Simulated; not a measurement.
A crystal relaxed with r2SCAN in a plane-wave code has space group I4/mcm (No. 140) and a = 5.743 Å, c = 8.294 Å.

| atom | site | x | y | z |
| --- | --- | --- | --- | --- |
| Sr | 4b | 0.5000 | 0.0000 | 0.2500 |
| Xx | 4c | 0.5000 | 0.5000 | 0.0000 |
| O | 8h | 0.1959 | 0.6959 | 0.0000 |
| O | 4a | 0.5000 | 0.5000 | 0.2500 |

r2SCAN gives an indirect gap of 4.70 eV, from Γ–X (0.73 of the way from Γ) to Γ; the least direct gap is 4.73 eV at Γ. HSE06 gives an indirect gap of 5.72 eV, from Γ–X (0.73 of the way from Γ) to Γ; the least direct gap is 5.79 eV at Γ. PBE gives an indirect gap of 4.17 eV, from Γ–X (0.70 of the way from Γ) to Γ; the least direct gap is 4.18 eV at Γ. Least and direct gap differ so little that the kind isn't settled. Meshes: r2SCAN 6×6×6, HSE06 4×4×4, PBE 6×6×6.

Q: Which element is Xx?
A. Ti
B. Sn
C. Zr
D. Hf

A: D. Xx is Hf: SrHfO3 (I4/mcm) from a database structure. Around Sr lie 8 O at 2.61–2.87 Å; around Hf lie 6 O at 2.07–2.08 Å; around O lie 2 Hf at 2.08 Å and 2 Sr at 2.61 Å; around O lie 2 Hf at 2.07 Å and 4 Sr at 2.87 Å.

Calculated for a static, non-magnetic cell.

No spin-orbit coupling is included; it can move band edges with weight on the heavy atoms by tenths of an eV.

Where an edge lies off the special points, it is a point of the mesh or the k point where a search put PBE's edge or least direct gap, reused for the other functionals, whose own edges may lie a little apart.

The meshes of the hybrids are coarse, so their gaps aren't converged to the digits shown.

Timing: 7 timed runs behind this (inputs of 10 atoms) took 6.9 s to 2.6 min of wall time each (median 33 s), on 4 threads of Arm Neoverse V2. Of these: PBE band structure, 11 s; r2SCAN single point, 13 s; PBE relaxation, 33 s; r2SCAN relaxation, 49 s; HSE06 single point, 2.6 min. The times give a sense of scale, and aren't a controlled comparison. The hosts were shared, so the times are rough. The program was a development build.
